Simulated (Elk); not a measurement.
**Polar Kerr spectrum of HfCo (Pm-3m)**

```
CELL_PARAMETERS angstrom
3.16400 0.00000 0.00000
0.00000 3.16400 0.00000
0.00000 0.00000 3.16400
ATOMIC_POSITIONS crystal
Hf 0.50000 0.50000 0.50000
Co 0.00000 0.00000 0.00000
```

The source of the geometry is a structure as deposited in COD; atoms and cell stay fixed.

Functional, mesh and filling: PBE, 8×8×8 k mesh, Fermi–Dirac smearing of 0.05 eV. Elk is version 11.2.3 with local patches, all-electron APW+lo. Site moments are integrated in spheres about the atoms. Seed fields start moments on Co2↑.

Spin–orbit coupling is on, with moments along z. The ground state is converged again, to looser thresholds, on a 12×12×12 mesh, where the moments are read and the optical conductivity of independent particles is summed with a Lorentzian width of 0.5 eV and a Drude term of the same width. θ + iε = −σxy/(σxx √(1 + 4πiσxx/ω)) for light along z, polarised along x, and the spin magnetisation along +z, which has the majority spins' angular momentum along −z.

Site moments (μB): Hf1 -0.06, Co2 1.02. Cell moment 0.90 μB. Orbital moments in the spheres (μB, signed like the spin moments): Hf1 +0.002, Co2 +0.063.

Question: Where is the Kerr rotation largest under 7 eV, and what does the spectrum look like?

Answer: -0.18° at 3.7 eV.
```tsv
ħω (eV)	rotation θ (°)	ellipticity ε (°)	Re σxx (10¹⁵ s⁻¹)	ω Im σxy (10³⁰ s⁻²)
0.30	-0.017	+0.031	7.39	+0.005
0.50	-0.052	+0.046	6.09	+0.037
0.70	-0.104	+0.021	5.26	+0.083
0.90	-0.121	-0.051	4.76	+0.107
1.10	-0.076	-0.123	4.49	+0.093
1.30	+0.012	-0.146	4.42	+0.050
1.50	+0.092	-0.107	4.48	-0.012
1.70	+0.131	-0.036	4.62	-0.076
1.90	+0.130	+0.038	4.79	-0.133
2.10	+0.092	+0.095	5.00	-0.164
2.29	+0.042	+0.115	5.22	-0.152
2.49	+0.013	+0.113	5.38	-0.130
2.69	-0.001	+0.121	5.47	-0.126
2.89	-0.027	+0.142	5.52	-0.118
3.09	-0.078	+0.150	5.57	-0.060
3.29	-0.127	+0.128	5.64	+0.038
3.49	-0.161	+0.090	5.72	+0.145
3.69	-0.178	+0.042	5.77	+0.246
3.89	-0.168	-0.005	5.82	+0.300
4.09	-0.145	-0.028	5.91	+0.305
4.29	-0.137	-0.040	6.04	+0.324
4.49	-0.131	-0.065	6.21	+0.372
4.69	-0.103	-0.095	6.36	+0.371
4.89	-0.056	-0.099	6.46	+0.269
5.09	-0.024	-0.074	6.48	+0.148
5.29	-0.019	-0.044	6.43	+0.095
5.49	-0.026	-0.026	6.28	+0.097
5.69	-0.036	-0.013	6.05	+0.119
5.89	-0.056	-0.004	5.76	+0.174
6.09	-0.085	-0.015	5.46	+0.257
6.29	-0.096	-0.055	5.14	+0.266
6.49	-0.065	-0.092	4.79	+0.141
6.68	-0.016	-0.085	4.46	-0.003
6.88	-0.001	-0.041	4.19	-0.020
```

Elk makes no search for lower states. An unnamed-code run of the same cell ends with similar spin moments, but no second code checked the orbital moments or the optical spectrum, which moves with the basis, the empty states and the mesh. Elk adds the coupling by second variation, which makes splittings of heavy p states low. The magnetic state is the one that this cell and start allow. It needn't be the compound's measured order, which may need a larger cell or be absent.

Timing: the Elk run behind this (2 atoms in its input) needed 7.5 min of wall time on 2 threads of Arm Neoverse V1. Launch command: `OMP_NUM_THREADS=2 elk`. The host was shared with other jobs, which can slow a run.
